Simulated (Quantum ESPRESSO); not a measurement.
TlF:

```
Tl F
1.0
     0.00000    2.74750    3.04000
     2.59000    0.00000    3.04000
     2.59000    2.74750    0.00000
Tl F
1 1
Direct
  0.00000 0.00000 0.00000
  0.50000 0.50000 0.50000
```

```yaml
Program: Quantum ESPRESSO 7.5
Task: single point
Functional: PBE
Potentials_or_basis: SSSP 1.3 efficiency PBE
Cutoff: 748 eV
Density_cutoff: 5987 eV
k_mesh: 8 × 8 × 8
Occupations: fermi-dirac, width 0.05 eV
Spin: no spin polarisation
```

On this cell: pressure 3.5 GPa; largest force under 0.003 eV/Å; band gap on the k mesh 1.94 eV, direct.

The same run follows on a disturbed copy (atoms moved at random, drawn with an rms of 0.05 Å):

```
CELL_PARAMETERS angstrom
0.00000 2.74750 3.04000
2.59000 0.00000 3.04000
2.59000 2.74750 0.00000
ATOMIC_POSITIONS crystal
Tl 0.99367 0.00944 0.98162
F 0.48849 0.50213 0.49969
```

Problem. What changes?

Solution. The energy moves by +0.3 meV/atom; pressure 3.5 GPa; largest force 0.052 eV/Å; band gap on the k mesh 1.94 eV, direct.

Forces on the atoms (eV/Å):
```
Tl   0.047  0.014  0.017
F   -0.047 -0.014 -0.017
```

Stress tensor (GPa, compression positive):
```
 7.51  0.00  0.00
 0.00  3.22  0.00
 0.00  0.00 -0.20
```

Caveats: spin-orbit coupling is left out, which as a rule narrows the gap of such compounds by several tenths of an eV.

A k mesh can miss the band edges.

Timing: of two timed runs behind this (PBE single point; inputs of 2 atoms), the shorter took 66 s of wall time and the longer 2.8 min, on one thread of Arm Neoverse V1. Launch command: `OMP_NUM_THREADS=1 pw.x -in pw.in > pw.out`. The hosts were shared, so the times are rough.
